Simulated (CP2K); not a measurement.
# CSO (R3m) in CP2K: further runs, part 2 of 2

CP2K 2026.2. The steps go on from the part before.

## Step 6: Atomic charges, PBEsol (strain_c = 0.04)

Input file cso_charges.inp:

```
&GLOBAL
  PROJECT cso_charges
  RUN_TYPE ENERGY_FORCE
  PRINT_LEVEL LOW
&END GLOBAL
&FORCE_EVAL
  METHOD QS
  STRESS_TENSOR ANALYTICAL
  &DFT
    BASIS_SET_FILE_NAME BASIS_MOLOPT_UZH
    POTENTIAL_FILE_NAME POTENTIAL_UZH
    &MGRID
      CUTOFF 600
      REL_CUTOFF 60
      NGRIDS 5
    &END MGRID
    &QS
      METHOD GPW
      EPS_DEFAULT 1.0E-10
    &END QS
    &KPOINTS
      SCHEME MONKHORST-PACK 7 7 7
      GAMMA_CENTERED T
      SYMMETRY T
      SYMMETRY_BACKEND SPGLIB
    &END KPOINTS
    &SCF
      SCF_GUESS ATOMIC
      EPS_SCF 1.0E-6
      MAX_SCF 100
      ADDED_MOS 12
      CHOLESKY OFF
      EPS_EIGVAL 1.0E-7
      &DIAGONALIZATION ON
        ALGORITHM STANDARD
      &END DIAGONALIZATION
      &MIXING ON
        METHOD BROYDEN_MIXING
        ALPHA 0.4
        BETA 1.5
        NBUFFER 8
      &END MIXING
      &SMEAR ON
        METHOD FERMI_DIRAC
        ELECTRONIC_TEMPERATURE [K] 580.226
      &END SMEAR
    &END SCF
    &XC
      &XC_FUNCTIONAL
        &GGA_X_PBE_SOL
        &END GGA_X_PBE_SOL
        &GGA_C_PBE_SOL
        &END GGA_C_PBE_SOL
      &END XC_FUNCTIONAL
    &END XC
    &PRINT
      &KPOINTS ON
      &END KPOINTS
      &MULLIKEN ON
      &END MULLIKEN
      &MO ON
        ENERGIES T
        OCCUPATION_NUMBERS T
        &EACH
          QS_SCF 0
        &END EACH
        ADD_LAST NUMERIC
      &END MO
      &LOWDIN ON
      &END LOWDIN
      &HIRSHFELD ON
        SHAPE_FUNCTION GAUSSIAN
      &END HIRSHFELD
      &VORONOI ON
        VORONOI_RADII UNITY
      &END VORONOI
    &END PRINT
  &END DFT
  &SUBSYS
    &CELL
      A 4.3083387848 0.0000000000 0.0000000000
      B -0.7285741614 4.2462881173 0.0000000000
      C -0.7285741614 -0.8642288333 4.3237080750
      PERIODIC XYZ
    &END CELL
    &COORD
      SCALED
      S   0.5410040000 0.5410040000 0.5410040000
      O   0.9914930000 0.9914930000 0.9914930000
      C   0.7977030000 0.7977030000 0.7977030000
    &END COORD
    &KIND S
      BASIS_SET TZVP-MOLOPT-PBE-GTH-q6
      POTENTIAL GTH-PBE-q6
    &END KIND
    &KIND O
      BASIS_SET TZVP-MOLOPT-PBE-GTH-q6
      POTENTIAL GTH-PBE-q6
    &END KIND
    &KIND C
      BASIS_SET TZVP-MOLOPT-PBE-GTH-q4
      POTENTIAL GTH-PBE-q4
    &END KIND
    &PRINT
      &ATOMIC_COORDINATES ON
      &END ATOMIC_COORDINATES
      &CELL ON
      &END CELL
    &END PRINT
  &END SUBSYS
  &PRINT
    &FORCES ON
    &END FORCES
    &STRESS_TENSOR ON
    &END STRESS_TENSOR
  &END PRINT
&END FORCE_EVAL
```

Potentials or basis: POTENTIAL_UZH S GTH-PBE-q6, O GTH-PBE-q6, C GTH-PBE-q4; TZVP-MOLOPT-PBE-GTH basis.

Run with:

```sh
$ OMP_NUM_THREADS=1 cp2k.psmp -i cso_charges.inp -o cso_charges.out
```

It converged, with:

```yaml
Free_energy: -865.7848 eV
Pressure: -2.7 GPa
Largest_force: 1.941 eV/Å
Band_gap_on_the_k_mesh: 4.73 eV, indirect (least direct gap 4.83 eV)
Mulliken_charges: S -0.13; O -0.30; C +0.43 e
Hirshfeld_charges: S -0.21; O -0.27; C +0.48 e
Voronoi_charges: S +0.41; O -0.37; C -0.04 e
```

Forces in eV/Å, atoms in the order of the input:
```
S    0.396  0.470  0.603
O   -0.893 -1.060 -1.359
C    0.482  0.572  0.730
```

Stress tensor (GPa, compression positive):
```
-1.75 -1.91 -2.46
-1.91 -2.40 -2.91
-2.46 -2.91 -3.86
```

Levels at points of the mesh, in eV from the valence-band top:
```csv
k point,band 5,band 6,band 7,band 8,band 9,band 10,band 11,band 12
"(0.00, 0.00, 0.00)",-3.99,-3.97,-0.17,-0.11,4.73,4.76,5.94,8.72
```

Caveat: Hirshfeld charges from Gaussian shapes aren't those from atomic densities; Mulliken charges move with the basis; the potentials were made for another functional, which shifts forces and pressure; an odd mesh through Γ misses points on the zone boundary, where band edges often lie; the basis of atomic orbitals isn't converged, which shifts pressures, moduli and gaps.

## Step 7: Atomic charges, PBEsol (strain_c = 0.06)

Edit cso_charges.inp of step 6 so:

```diff
@@ -82,3 +82,3 @@
       B -0.7285741614 4.2462881173 0.0000000000
-      C -0.7285741614 -0.8642288333 4.3237080750
+      C -0.7285741614 -0.8642288334 4.4068563072
       PERIODIC XYZ
```

Potentials or basis: POTENTIAL_UZH S GTH-PBE-q6, O GTH-PBE-q6, C GTH-PBE-q4; TZVP-MOLOPT-PBE-GTH basis.

Run with:

```sh
$ OMP_NUM_THREADS=1 cp2k.psmp -i cso_charges.inp -o cso_charges.out
```

cso_charges.out:

```text

 CP2K| version string:                                       CP2K version 2026.2
 CP2K| Input file name                                           cso_charges.inp

 GLOBAL| Force Environment number                                              1
 GLOBAL| Basis set file name                                    BASIS_MOLOPT_UZH
 GLOBAL| Potential file name                                       POTENTIAL_UZH
 GLOBAL| MM Potential file name                                     MM_POTENTIAL
 GLOBAL| Coordinate file name                                      __STD_INPUT__
 GLOBAL| Method name                                                        CP2K
 GLOBAL| Project name                                                cso_charges
 GLOBAL| Run type                                                   ENERGY_FORCE
 GLOBAL| FFT library                                                       FFTW3
[... 6 lines left out ...]
 GLOBAL| Total number of message passing processes                             1
 GLOBAL| Number of threads for this process                                    1
 GLOBAL| CPU model name           Intel(R) Xeon(R) Platinum 8259CL CPU @ 2.50GHz

 CELL| Volume [angstrom^3]:                                            80.621003
 CELL| Vector a [angstrom]:       4.308     0.000     0.000   |a| =     4.308339
 CELL| Vector b [angstrom]:      -0.729     4.246     0.000   |b| =     4.308339
 CELL| Vector c [angstrom]:      -0.729    -0.864     4.407   |c| =     4.549516
 CELL| Angle (b,c), alpha [degree]:                                    99.215210
 CELL| Angle (a,c), beta  [degree]:                                    99.215210
 CELL| Angle (a,b), gamma [degree]:                                    99.735955
 CELL| Numerically orthorhombic:                                              NO
 CELL| Periodicity                                                           XYZ

 CELL_REF| Volume [angstrom^3]:                                        80.621003
 CELL_REF| Vector a [angstrom     4.308     0.000     0.000   |a| =     4.308339
 CELL_REF| Vector b [angstrom    -0.729     4.246     0.000   |b| =     4.308339
 CELL_REF| Vector c [angstrom    -0.729    -0.864     4.407   |c| =     4.549516
 CELL_REF| Angle (b,c), alpha [degree]:                                99.215210
 CELL_REF| Angle (a,c), beta  [degree]:                                99.215210
 CELL_REF| Angle (a,b), gamma [degree]:                                99.735955
 CELL_REF| Numerically orthorhombic:                                          NO
 CELL_REF| Periodicity                                                       XYZ
[... 9 lines left out ...]
 TOTAL NUMBERS AND MAXIMUM NUMBERS

[... 156 lines left out ...]
 MO|      6              -0.248714              -6.767842               2.000000
[... 363 lines left out ...]
 MO|     19               0.564364              15.357129               0.000000
 MO|     20               0.578617              15.744956               0.000000
 MO| Sum:                                                              16.000000
 MO| E(Fermi):           -0.031305 a.u.         -0.851849 eV
 MO| Band gap:            0.197147 a.u.          5.364642 eV

 [... the levels of further k-points ...]

 !-----------------------------------------------------------------------------!
                     Mulliken Population Analysis

 #  Atom  Element  Kind  Atomic population                           Net charge
       1     S        1          6.124473                             -0.124473
       2     O        2          6.299874                             -0.299874
       3     C        3          3.575653                              0.424347
 # Total charge                             16.000000                 -0.000000

 !-----------------------------------------------------------------------------!

 !-----------------------------------------------------------------------------!
                           Hirshfeld Charges

  #Atom  Element  Kind  Ref Charge     Population                    Net charge
      1       S      1       6.000          6.213                        -0.213
      2       O      2       6.000          6.270                        -0.270
      3       C      3       4.000          3.517                         0.483

  Total Charge                                                           -0.000
 !-----------------------------------------------------------------------------!

 VORONOI| Collecting electron density from MPI ranks and sending to library...
 VORONOI| Voronoi integration finished.

 LOWDIN POPULATION ANALYSIS

 #  Atom  Element  Kind  Atomic population                           Net charge
       1     S        1          5.807107                              0.192893
       2     O        2          5.868385                              0.131615
       3     C        3          4.324508                             -0.324508
 # Total charge                             16.000000                 -0.000000

 ENERGY| Total FORCE_EVAL ( QS ) energy [hartree]            -31.815270697618161

 FORCES| Atomic forces [hartree/bohr]
 FORCES|   Atom     x               y               z               |f|
 FORCES|      1  1.34296027E-02  1.59300870E-02  2.08244130E-02   2.94580732E-02
 FORCES|      2 -2.54872926E-02 -3.02328224E-02 -3.94953119E-02   5.58883288E-02
 FORCES|      3  1.17572345E-02  1.39463376E-02  1.81410167E-02   2.57260448E-02
 FORCES| Sum    -3.00455373E-04 -3.56397757E-04 -5.29882183E-04
 FORCES| Total atomic force                                       7.05739272E-04

 STRESS| Analytical stress tensor [bar]
 STRESS|                        x                   y                   z
 STRESS|      x       -2.61348968848E+04  -2.92826749637E+04  -3.83588864440E+04
 STRESS|      y       -2.92826749637E+04  -3.61834846872E+04  -4.55010035221E+04
 STRESS|      z       -3.83588864440E+04  -4.55010035221E+04  -6.07035904857E+04
 STRESS| 1/3 Trace                                            -4.10073240192E+04
 STRESS| Determinant                                          -2.22025872235E+11

 STRESS| Eigenvectors and eigenvalues of the analytical stress tensor [bar]
 STRESS|                        1                   2                   3
 STRESS| Eigenvalues  -1.20299304617E+05  -1.44861047805E+03  -1.27405696309E+03
 STRESS|      x           0.456084469181      0.764561329766     -0.455448054116
 STRESS|      y           0.541003740016     -0.644550985591     -0.540248998391
 STRESS|      z           0.706612984781     -0.000000076998      0.707600232998
```

What came out:

| Quantity | Value |
| --- | --- |
| Free energy | -865.7375 eV |
| Pressure | -4.1 GPa |
| Largest force | 2.874 eV/Å |
| Band gap on the k mesh | 4.63 eV, indirect (least direct gap 4.72 eV) |
| Mulliken charges | S -0.12; O -0.30; C +0.42 e |
| Hirshfeld charges | S -0.21; O -0.27; C +0.48 e |
| Voronoi charges | S +0.38; O -0.33; C -0.06 e |

Forces in eV/Å, atoms in the order of the input:
```
S    0.691  0.819  1.071
O   -1.311 -1.555 -2.031
C    0.605  0.717  0.933
```

Levels at points of the mesh, in eV from the valence-band top:
| k point | band 4 | band 5 | band 6 | band 7 | band 8 | band 9 | band 10 | band 11 | band 12 | band 13 |
| --- | --- | --- | --- | --- | --- | --- | --- | --- | --- | --- |
| (0.00, 0.00, 0.00) | -4.17 | -3.91 | -3.89 | -0.19 | -0.10 | 4.63 | 4.67 | 5.83 | 8.62 | 13.57 |

Caveat: Hirshfeld charges from Gaussian shapes aren't those from atomic densities; Mulliken charges move with the basis; the potentials were made for another functional, which shifts forces and pressure; an odd mesh through Γ misses points on the zone boundary, where band edges often lie; the basis of atomic orbitals isn't converged, which shifts pressures, moduli and gaps.

## Step 8: Summary

```tsv
cell	gap on the mesh (eV)	pressure (GPa)	largest force (eV/Å)
strain_c = 0	4.94	0.6	0.60
strain_c = -0.02	5.01	2.5	1.40
strain_c = 0.02	4.84	-1.1	0.94
strain_c = -0.04	5.07	4.5	2.47
strain_c = 0.04	4.73	-2.7	1.94
strain_c = 0.06	4.63	-4.1	2.87
```

Alike in all rows: task atomic charges; level PBEsol; potentials or basis POTENTIAL_UZH S GTH-PBE-q6, O GTH-PBE-q6, C GTH-PBE-q4; TZVP-MOLOPT-PBE-GTH basis; no spin polarisation; k mesh 7 × 7 × 7; smearing fermi-dirac 0.05 eV.

Caveats: the potentials were made for another functional, which shifts forces and pressure; an odd mesh through Γ misses points on the zone boundary, where band edges often lie; the basis of atomic orbitals isn't converged, which shifts pressures, moduli and gaps.

Total energies depend on the potentials used, so only differences within one code and one set of settings carry meaning.
